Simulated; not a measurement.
Crystal: TiSi.

```
Ti Si
1.0
     3.79895    0.00000    0.00000
     0.00000    1.80670    2.13948
     0.00000   -1.80670    2.13948
Ti Si
1 1
Direct
  0.00000 0.04484 0.04484
  0.50000 0.55666 0.55666
```

The cell comes from a database or a generator and needn't be the stable form of this composition.

| Property | Result |
| --- | --- |
| Program | unnamed code |
| Task | single point |
| Functional | PBE |
| Potentials or basis | all-electron LAPW, scalar-relativistic |
| Cutoff | 238 eV (chosen from the basis error) |
| Basis error allowed | 0.001 eV/atom |
| k mesh | 7 × 10 × 10 |
| Occupations | fermi-dirac, width 0.05 eV |
| Spin | no spin polarisation |

On this cell: pressure -0.1 GPa; largest force 0.045 eV/Å; band gap on the k mesh none (metal or under the smearing width).

The same run follows on a disturbed copy (atoms moved at random, drawn with an rms of 0.05 Å):

```
Ti Si
1.0
     3.79895    0.00000    0.00000
     0.00000    1.80670    2.13948
     0.00000   -1.80670    2.13948
Ti Si
1 1
Direct
  0.00184 0.04529 0.05944
  0.50296 0.55585 0.56563
```

Task: What changes?

Result: The energy (extrapolated to zero smearing) moves by -0.1 meV/atom; pressure -0.2 GPa; largest force 0.069 eV/Å; band gap on the k mesh none (metal or under the smearing width).

Forces in eV/Å, atoms in the order of the input:
```
Ti   0.036  0.050  0.031
Si  -0.036 -0.050 -0.031
```

Stress tensor (GPa, compression positive):
```
 0.51  0.01  0.01
 0.01  0.21  0.00
 0.01  0.00 -1.20
```

Time and hardware: of two timed runs behind this (PBE single point; inputs of 2 atoms), the shorter needed 26 s of wall time and the longer 74 s, on one thread of Arm Neoverse V1. Launch command: `dft run input.yaml --threads 1 --pin off --max-ram 3072MiB --backend cpu --events-out ev --progress --plain --runs-dir out`. The hosts were shared with other jobs. The program was a development build.
